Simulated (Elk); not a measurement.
NaF (Villiaumite):

```
Na F
1.0
     0.00000    2.32000    2.32000
     2.32000    0.00000    2.32000
     2.32000    2.32000    0.00000
Na F
1 1
Cartesian
  0.0000 0.0000 0.0000
  2.3200 2.3200 2.3200
```

Base run:

- Program: Elk 11.2.3 (patched build)
- Functional: TB-mBJ
- Potentials or basis: APW+lo
- rgkmax: 8
- k mesh: 10 × 10 × 10
- Occupations: fermi-dirac, width 0.05 eV
- Spin: no spin polarisation

Its results: band gap on the k mesh 11.30 eV, direct.

Question: The run is repeated on the same cell with these changes: functional from TB-mBJ to LDA. What comes out?

Answer: Band gap on the k mesh 5.94 eV, direct.

Caveats: this is a model potential without an energy functional, so only levels have meaning (some runs).

Wall time of the runs with 2 atoms in the input: LDA band structure, 6.6 s on 4 threads; TB-mBJ band structure, 57 s on 2 threads. They ran on Arm Neoverse V1. Each time covers all that its run computed. The hosts were shared with other jobs.
